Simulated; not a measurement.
## MgRh: strain energy, fitted

MgRh, Pm-3m, a = 3.090 Å. The structure is a COD entry; whether it is the stable form wasn't checked. The program: r2SCAN, PAW, 500 eV, Γ-centred 16×16×16 mesh on 2 atoms, Gaussian smearing 0.10 eV; no spin polarisation. Series: strain along c alone, the other axes held, atoms fixed by symmetry; x is the strain in per cent. y is the free energy over the unstrained cell, V0 = 14.757 Å³/atom.

| x (%) | y (meV/atom) |
| --- | --- |
| -4.5 | ? |
| -3.0 | 8.63 |
| -1.5 | 2.08 |
| 0.0 | 0.00 |
| 1.5 | 1.86 |
| 3.0 | 7.22 |
| 4.5 | 15.71 |

Problem. Fit y = c2 x² + c3 x³ to the other rows, turn c2 into a modulus, and predict the missing energy.

Solution. Least squares on the rows shown. y = 0.88384 x² − 0.024341 x³. In eV per unit strain² c2 is 8.838; this is C33 with relaxed ions (E = ½ C33 V0 ε²): 2 × 8.838 × 160.2 / (14.757) = 192 GPa. At x = -4.5 the fit asked for gives 20.12 meV/atom. The run gave 20.27 meV/atom, so the fit is 0.15 meV/atom too low, a small miss on the scale of the series.

Time and hardware: 7 of the runs behind this (r2SCAN single point; inputs of 2 atoms) took 10 to 33 s of wall time each (median 26 s), on one thread of Arm Neoverse V1. The hosts were shared with other jobs. The program was a development build.
